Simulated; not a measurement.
Geometry optimisation: input, command and trajectory.

```yaml
crystal:
  lattice:
    - [4.4440017392, -1.6518649596, 0.0]
    - [4.4440017392, 1.6518649596, 0.0]
    - [-3.6822424675, 0.0, 6.6228937678]
  atoms:
    - { symbol: Nb, position: [0.84014981, 0.84014981, 0.79883344] }
    - { symbol: Nb, position: [0.15985019, 0.15985019, 0.20116656] }
    - { symbol: P, position: [0.59729157, 0.59729157, 0.90151873] }
    - { symbol: P, position: [0.40270843, 0.40270843, 0.09848127] }
    - { symbol: P, position: [0.13267672, 0.13267672, 0.52639047] }
    - { symbol: P, position: [0.86732328, 0.86732328, 0.47360953] }
basis:
  ecutwfc: 420
kpoints:
  mp_grid: { grid: [12, 12, 6] }
hamiltonian:
  xc: pbesol
scf:
  occupations: { method: gaussian, width: 0.1 }
output:
  forces: true
  stress: true
  eigenvalues: true
relax:
  adjacent_minimum: "off"
  f_tol: 0.01
  max_steps: 40
```

```bash
dft run input.yaml --threads 1 --pin off --max-ram 2560MiB --backend cpu --events-out ev --progress --plain --runs-dir out
```

All numbers below come from DFT PBEsol, scalar-relativistic, plane waves, PAW.

Of 5 frames 4 are shown, positions in Å and forces in eV/Å; the SCF threshold varies from step to step.

```xyz
6
Lattice="4.4440 -1.6519 0.0000 4.4440 1.6519 0.0000 -3.6822 0.0000 6.6229" Properties=species:S:1:pos:R:3:forces:R:3 pbc="T T T" step=1 free_energy_over_end_meV_per_atom=1.09
Nb    4.5258    0.0000    5.2906    0.0244    0.0000    0.0938
Nb    0.6800    0.0000    1.3323   -0.0244    0.0000   -0.0938
P     1.9891    0.0000    5.9707   -0.0054    0.0000   -0.0022
P     3.2166    0.0000    0.6522    0.0054    0.0000    0.0022
P    -0.7591    0.0000    3.4862    0.3180    0.0000    0.0263
P     5.9648    0.0000    3.1367   -0.3180    0.0000   -0.0263
6
Lattice="4.4440 -1.6519 0.0000 4.4440 1.6519 0.0000 -3.6822 0.0000 6.6229" Properties=species:S:1:pos:R:3:forces:R:3 pbc="T T T" step=2 free_energy_over_end_meV_per_atom=0.42
Nb    4.5295    0.0000    5.3007   -0.0449    0.0000   -0.1229
Nb    0.6762    0.0000    1.3222    0.0449    0.0000    0.1229
P     1.9916    0.0000    5.9683   -0.0055    0.0000   -0.0047
P     3.2141    0.0000    0.6546    0.0055    0.0000    0.0047
P    -0.7506    0.0000    3.4873    0.1998    0.0000    0.0088
P     5.9563    0.0000    3.1356   -0.1998    0.0000   -0.0088
6
Lattice="4.4440 -1.6519 0.0000 4.4440 1.6519 0.0000 -3.6822 0.0000 6.6229" Properties=species:S:1:pos:R:3:forces:R:3 pbc="T T T" step=3 free_energy_over_end_meV_per_atom=0.05
Nb    4.5249    0.0000    5.2996    0.0154    0.0000   -0.0541
Nb    0.6809    0.0000    1.3233   -0.0154    0.0000    0.0541
P     1.9874    0.0000    5.9671    0.0158    0.0000   -0.0224
P     3.2183    0.0000    0.6558   -0.0158    0.0000    0.0224
P    -0.7428    0.0000    3.4846    0.0532    0.0000    0.0124
P     5.9486    0.0000    3.1383   -0.0532    0.0000   -0.0124
6
Lattice="4.4440 -1.6519 0.0000 4.4440 1.6519 0.0000 -3.6822 0.0000 6.6229" Properties=species:S:1:pos:R:3:forces:R:3 pbc="T T T" step=5 free_energy_over_end_meV_per_atom=0.00
Nb    4.5263    0.0000    5.2983    0.0014    0.0000   -0.0055
Nb    0.6794    0.0000    1.3246   -0.0014    0.0000    0.0055
P     1.9890    0.0000    5.9660    0.0031    0.0000   -0.0064
P     3.2167    0.0000    0.6569   -0.0031    0.0000    0.0064
P    -0.7403    0.0000    3.4852    0.0027    0.0000    0.0019
P     5.9460    0.0000    3.1377   -0.0027    0.0000   -0.0019
```

The run took 2.9 min on 1 thread of Intel(R) Xeon(R) Platinum 8375C CPU @ 2.90GHz (Ice Lake) (shared host), peak memory 0.77 GiB.